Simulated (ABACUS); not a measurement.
## KMnF3 under changes of volume

One of the cells (14.705 Å³/atom); the others are scaled copies at fixed shape and fractional positions:

```
Mn K F
1.0
     4.18930    0.00000    0.00000
     0.00000    4.18930    0.00000
     0.00000    0.00000    4.18930
Mn K F
1 1 3
Direct
  0.00000 0.00000 0.00000
  0.50000 0.50000 0.50000
  0.00000 0.00000 0.50000
  0.00000 0.50000 0.00000
  0.50000 0.00000 0.00000
```

| Quantity | Value |
| --- | --- |
| Program | ABACUS 3.10.1 |
| Functional | PBE |
| Potentials or basis | PseudoDojo NC SR 0.4.1 PBE standard |
| Cutoff | 1320 eV |
| Density cutoff | 5279 eV |
| Basis | plane waves |
| k mesh | 6 × 6 × 6 |
| Occupations | fermi-dirac, width 0.05 eV |
| Spin | collinear spin, ferromagnetic start |
| Starting moments | [4.0, 0.0, 0.0, 0.0, 0.0] μB |

| volume (Å³/atom) | energy over the lowest point (meV/atom) | pressure (GPa) | gap on the mesh (eV) |
| --- | --- | --- | --- |
| 13.822 | 35.12 | 8.2 | 1.28 |
| 14.116 | 21.93 | 6.2 | 1.32 |
| 14.411 | ? | ? | ? |
| 14.705 | 5.45 | 2.9 | 1.40 |
| 14.999 | 1.49 | 1.4 | 1.43 |
| 15.293 | 0.00 | 0.2 | 1.47 |
| 15.587 | 0.73 | -1.0 | 1.50 |

What does the run at 14.411 Å³/atom give?

Energy over the lowest point 12.16 meV/atom; pressure 4.4 GPa; gap on the mesh 1.36 eV.

Worked out: A Birch-Murnaghan fit of order 3 (a polynomial in V^(-2/3)) to the other rows has its minimum at 15.34 Å³/atom with B0 = V·E''(V) = 62 GPa and B' = 4.6. It gives 12.14 meV/atom at 14.411 Å³/atom, against the run's 12.16, and -dE/dV = 4.5 GPa, against 4.4. A straight line through the other rows of the gap, of slope 1.84 eV per unit of ln V, gives 1.36 eV, against the run's 1.36.

Energies are extrapolated to zero smearing.

Caveats: a cell with one magnetic atom can't hold antiferromagnetic order, which such compounds often take.

A mesh can miss the band edges.

Timing: 7 timed runs behind this (PBE equation of state; inputs of 5 atoms) took 44 to 57 s of wall time each (median 46 s), on 4 MPI ranks of Intel Xeon at 2.6 GHz (Ice Lake). Launch command: `OMP_NUM_THREADS=1 mpirun -np 4 abacus > log`. The hosts were shared, so the times are rough.
